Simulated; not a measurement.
Input and command of a plane-wave DFT calculation:

```yaml
crystal:
  lattice:
    - [3.053, 0.0, 0.0]
    - [0.0, 3.053, 0.0]
    - [0.0, 0.0, 3.389]
  atoms:
    - { symbol: Ta, position: [0.5, 0.5, 0.5] }
    - { symbol: Ru, position: [-0.0569341076, -0.0569341076, -0.0569341076] }
basis:
  ecutwfc: 500
kpoints:
  mp_grid: { grid: [16, 16, 14] }
hamiltonian:
  xc: r2scan
scf:
  occupations: { method: gaussian, width: 0.15 }
output:
  forces: true
  stress: true
  eigenvalues: true
  write_density: true
  write_potential: true
  elf: true
  volumetric_format: npy
```

```bash
dft run input.yaml --threads 1 --pin off --max-ram 2560MiB --backend cpu --events-out ev --progress --plain --runs-dir out
```

Processor: Arm Neoverse V1, 1 thread, on a host shared with other jobs.

**Question.** How long does it run, and how much memory does it take?

**Answer.** About 2.6 min on 1 thread of Arm Neoverse V1, on a shared host, peak memory 0.97 GiB. It solves 19 bands at 962 k points (the mesh reduced by symmetry) with about 805 plane waves, in 8 SCF iterations.
